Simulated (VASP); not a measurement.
GaAs:

```
Ga As
1.0
     3.99088    0.00000    0.00000
    -1.99544    3.45620    0.00000
     0.00000    0.00000    6.57975
Ga As
2 2
Cartesian
  0.0000 2.3041 0.0001
  1.9955 1.1521 3.2899
  0.0000 2.3041 2.4608
  1.9955 1.1521 5.7506
```

Measurements of this composition are mostly on another form, of space group No. 216.

Program: VASP 6.6.1. Alike in all runs: task band structure; potentials or basis VASP PAW PBE potentials, release 64 (Ga_d, As); no spin polarisation; cell as given; k mesh 12 × 12 × 6; cutoff (eV) 520; smearing gaussian 0.02 eV.

Problem. Order these runs on this cell by their band gap on the k mesh, lowest first.
A. level r2SCAN
B. level TB-mBJ
C. level PBEsol

Solution. C (0.43 eV), A (0.97 eV), B (1.50 eV).

Timing: 3 timed runs behind this (inputs of 4 atoms) took 3.6 to 19 min of wall time each, on one MPI rank of Intel Xeon 6975P-C (Granite Rapids). The hosts were shared with other jobs.
